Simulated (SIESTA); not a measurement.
# BaFeO3 under changes of volume

One of the cells (13.253 Å³/atom); the others are scaled copies at fixed shape and fractional positions:

```
Ba Fe O
1.0
     4.04662    0.00000    0.00000
     0.00000    4.04662    0.00000
     0.00000    0.00000    4.04662
Ba Fe O
1 1 3
Direct
  0.00000 0.00000 0.00000
  0.50000 0.50000 0.50000
  0.50000 0.00000 0.50000
  0.00000 0.50000 0.50000
  0.50000 0.50000 0.00000
```

| Property | Result |
| --- | --- |
| Program | SIESTA 5.4.2 |
| Functional | PBEsol |
| Potentials or basis | PseudoDojo 0.4 standard (PBEsol files) |
| Basis | DZP (energy shift 0.003 Ry; two zetas on semicore shells; d shell added on Ba) |
| Grid cutoff | 800 Ry |
| Energy shift | 0.003 Ry |
| k mesh | 7 × 7 × 7 |
| Occupations | fermi-dirac, width 0.05 eV |
| Spin | collinear spin, ferromagnetic start |
| Starting moments | [0.0, 3.0, 0.0, 0.0, 0.0] μB |

| volume (Å³/atom) | energy over the lowest point (meV/atom) | pressure (GPa) | moment (μB per cell) |
| --- | --- | --- | --- |
| 12.213 | 0.00 | -2.5 | 3.83 |
| 12.473 | 6.38 | -5.4 | 3.85 |
| 12.733 | ? | ? | ? |
| 13.253 | 51.25 | -12.6 | 3.89 |
| 13.513 | 73.34 | -14.4 | 3.91 |
| 13.773 | 98.15 | -15.9 | 3.94 |

Task: What does the run at 12.733 Å³/atom give?

Result: Energy over the lowest point 17.31 meV/atom; pressure -8.1 GPa; moment 3.86 μB per cell.

Worked out: A Birch-Murnaghan fit of order 3 (a polynomial in V^(-2/3)) to the other rows has its minimum at 12.03 Å³/atom, just outside them, with B0 = V·E''(V) = 163 GPa and B' = 4.6. It gives 17.38 meV/atom at 12.733 Å³/atom, against the run's 17.31, and -dE/dV = -8.1 GPa, against -8.1. A parabola through the other rows of the moment, of slope 0.0557 μB per Å³/atom there, gives 3.86 μB, against the run's 3.86.

Energies are extrapolated to zero smearing.

Caveats: this set's barium file shifts pressures by up to 1 GPa against other sets; short orbitals over semicore shells can move pressures by several GPa; the basis of atomic orbitals isn't converged, which shifts pressures, moduli and gaps; a cell with one magnetic atom can't hold antiferromagnetic order, which such compounds often take.

Cost: 6 timed runs behind this (PBEsol single point; inputs of 5 atoms) took 3.8 to 4.4 min of wall time each (median 4.1 min), on one thread of Arm Neoverse V1. Launch command of the longest: `siesta < BaFeO3.fdf > BaFeO3.out 2>&1`. The hosts were shared with other jobs.
